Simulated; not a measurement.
# SbAs: the cell at several levels of theory, part 2 of 2

Plane waves. Earlier steps stand in the parts before.

## 3. Relaxation with r2SCAN+rVV10

It starts from the cell of step 2.

File input.yaml:

```yaml
crystal:
  lattice:
    - [2.0310463852, 1.1726251772, 3.5061772039]
    - [-2.0310463852, 1.1726251772, 3.5061772039]
    - [0.0, -2.3452503544, 3.5061772039]
  atoms:
    - { symbol: Sb, position: [0.2336129228, 0.2336129228, 0.2336129228] }
    - { symbol: As, position: [0.7663850772, 0.7663850772, 0.7663850772] }
kpoints:
  mp_grid: { grid: [8, 8, 8] }
hamiltonian:
  xc: r2scan
  dispersion: rvv10
scf:
  occupations: { method: fermi_dirac, width: 0.02 }
relax:
  f_tol: 0.005
  cell: {}
```

Run with:

```
dft run input.yaml --threads 2 --pin off --max-ram 4608MiB --backend cpu --events-out ev --progress --plain --runs-dir out
```

Log, cut to the lines that bear on the results:

```text
Warning: RAYON_NUM_THREADS=2 ignored (pool sized by the plan → 2); use --threads N
[...]
Pseudopotentials: kind: paw
Pseudopotential: Sb, paw, valence charge 15, recommended cutoff 500 eV (meta_gga), Sb.paw
Pseudopotential: As, paw, valence charge 15, recommended cutoff 500 eV (meta_gga), As.paw
Functional definition: r2SCAN+rVV10
[...]
Crystal: 2 atoms, lattice volume = 50.103 Å³
Basis set: ecut = 500 eV, 1279 PW (Γ), exchange–correlation on 144×144×144 points (64 copies of the dense FFT grid, shifted against one another)
Bands: 19, of which v1, the nominal top of the filled ones, is band 15 counted from 1 (14 counted from 0)
Symmetry: 6 space group operations
Space group: R3m (ITA 160), of the structure as read, at distance tolerance 3.7e-5 Å
k-points: 65 of 512 (time reversal used)
[...]
rVV10 density: all electrons in the spheres
[...]
Entropy (-TS):   -0.000357 eV (-0.179 meV/atom)
Fermi energy:    10.426730 eV
[...]
--- Forces (eV/Å), atoms counted from 1 ---
  atom   1  Sb     0.00000000    -0.00000000     0.00007173
  atom   2  As    -0.00000000    -0.00000000    -0.00007241
[...]
--- Stress (GPa, compression-positive) ---
        0.002669       0.000000      -0.000000
        0.000000       0.002669       0.000000
       -0.000000       0.000000       0.008266
  P = ⅓ Tr σ = 0.0045 GPa (0.045 kbar)
--- Relaxed structure (6 steps of the walk, 6 accepted, 1 SCFs on fresh bases) ---
  F+E_penalty+E_count = -11360.53552857 eV   max|allowed force component| = 7.207e-5 eV/Å   (the final SCF, on the basis selected at the relaxed cell)
  cell:  # Å, volume = 51.8478 Å³
    - [2.0267833344510575, 1.1701639037343654, 3.6435500483393017]
    - [-2.0267833344510575, 1.1701639037343654, 3.6435500483393017]
    - [3.643416652158876e-19, -2.340327807468731, 3.6435500483393017]
  atoms:
    - { symbol: Sb, position: [0.2301744763156054, 0.2301744763156054, 0.2301744763156054] }
    - { symbol: As, position: [0.7698235236843948, 0.7698235236843948, 0.7698235236843948] }
```

Wall time 59 s (2 threads of Arm Neoverse V2, shared host); peak memory 0.64 GiB.

The path of the relaxation:

```tsv
step	energy change (meV/atom)	largest force (eV/Å)	pressure (GPa)	volume (Å³/atom)
1	0.0	0.1713	0.68	25.052
2	-1.7	0.1989	-0.36	26.116
3	-5.4	0.0023	-0.08	25.786
4	-6.1	0.0173	0.05	25.811
5	-6.2	0.0050	0.03	25.903
6	-6.2	0.0001	0.00	25.924
7	-6.3	0.0001	0.00	25.924
```

Step 7 solves the same cell on a plane-wave basis chosen anew, so the energy can jump there without a move.

The table lists every geometry solved, with passes on a fresh basis, whose energies don't compare exactly with the rows above.

|  | before | after | change |
| --- | --- | --- | --- |
| a (Å) | 4.062 | 4.054 | -0.21 % |
| c (Å) | 10.519 | 10.931 | +3.92 % |
| volume (Å³/atom) | 25.052 | 25.924 | +3.48 % |
| shortest distance (Å) | 2.736 | 2.721 | -0.53 % |
| space group | R3m | R3m | same |

## 4. Relaxing with PBE-D4

Edit input.yaml of step 3 so:

```diff
@@ -11,4 +11,4 @@
 hamiltonian:
-  xc: r2scan
-  dispersion: rvv10
+  xc: pbe
+  dispersion: d4
 scf:
```

Run with:

```
dft run input.yaml --threads 2 --pin off --max-ram 4608MiB --backend cpu --events-out ev --progress --plain --runs-dir out
```

Log, cut to the lines that bear on the results:

```text
Warning: RAYON_NUM_THREADS=2 ignored (pool sized by the plan → 2); use --threads N
[...]
[... 4 set-up lines as earlier in the session ...]
[...]
Crystal: 2 atoms, lattice volume = 50.103 Å³
Basis set: ecut = 420 eV, 965 PW (Γ), exchange–correlation on 60×60×60 points (8 copies of the dense FFT grid, shifted against one another)
Bands: 19, of which v1, the nominal top of the filled ones, is band 15 counted from 1 (14 counted from 0)
[... 2 set-up lines as earlier in the session ...]
k-points: 65 of 512 (time reversal used)
[...]
Entropy (-TS):   -0.000443 eV (-0.222 meV/atom)
Fermi energy:    10.896194 eV
[...]
--- Forces (eV/Å), atoms counted from 1 ---
  atom   1  Sb     0.00000000     0.00000000     0.00075659
  atom   2  As    -0.00000000    -0.00000000    -0.00075659
[...]
--- Stress (GPa, compression-positive) ---
       -0.021844       0.000000       0.000000
       -0.000000      -0.021844      -0.000000
        0.000000      -0.000000      -0.038954
  P = ⅓ Tr σ = -0.0275 GPa (-0.275 kbar)
--- Relaxed structure (1 steps of the walk, 1 accepted, 1 SCFs on fresh bases) ---
  F+E_penalty+E_count = -11341.61240697 eV   max|allowed force component| = 7.566e-4 eV/Å   (the final SCF, on the basis selected at the relaxed cell)
  cell:  # Å, volume = 50.1031 Å³
    - [2.031046385172429, 1.1726251772159182, 3.5061772039]
    - [-2.031046385172429, 1.1726251772159182, 3.5061772039]
    - [0.0, -2.3452503544318364, 3.5061772039]
  atoms:
    - { symbol: Sb, position: [0.23361292280000004, 0.23361292280000004, 0.23361292280000004] }
    - { symbol: As, position: [0.7663850772000002, 0.7663850772000002, 0.7663850772000002] }
```

Wall time 5.3 s (2 threads of Arm Neoverse V2, shared host); peak memory 0.39 GiB.

Step by step:

```tsv
step	energy change (meV/atom)	largest force (eV/Å)	pressure (GPa)	volume (Å³/atom)
1	0.0	0.0008	-0.03	25.052
2	0.0	0.0008	-0.03	25.052
```

The table lists every geometry solved, with passes on a fresh basis, whose energies don't compare exactly with the rows above.

|  | before | after | change |
| --- | --- | --- | --- |
| a (Å) | 4.062 | 4.062 | -0.00 % |
| c (Å) | 10.519 | 10.519 | +0.00 % |
| volume (Å³/atom) | 25.052 | 25.052 | -0.00 % |
| shortest distance (Å) | 2.736 | 2.736 | -0.00 % |
| space group | R3m | R3m | same |

## 5. All levels compared

What follows sums up all 2 parts.

| level | a (Å) | c (Å) | volume (Å³/atom) | space group | SCF geometries |
| --- | --- | --- | --- | --- | --- |
| PBE-D3(BJ) | 4.062 | 10.519 | 25.052 | R3m | 7 |
| r2SCAN+rVV10 | 4.054 | 10.931 | 25.924 | R3m | 7 |
| PBE-D4 | 4.062 | 10.519 | 25.052 | R3m | 2 |

**Reading.** The first relaxation changed the volume by -5.8 % from the start. The volume spreads over 3.5 % between the levels. A measured a is 4.0655 Å (300 K; “Antimony arsenide: Chemical ordering in the compound SbAs”, 2012, arxiv:1210.1986); the misses are PBE-D3(BJ) -0.1 %, r2SCAN+rVV10 -0.3 %, PBE-D4 -0.1 %. A measured c is 10.889 Å (300 K; “Antimony arsenide: Chemical ordering in the compound SbAs”, 2012, arxiv:1210.1986); the misses are PBE-D3(BJ) -3.4 %, r2SCAN+rVV10 +0.4 %, PBE-D4 -3.4 %. The calculation is for a static lattice, without the thermal expansion and zero-point motion that a measured cell holds.
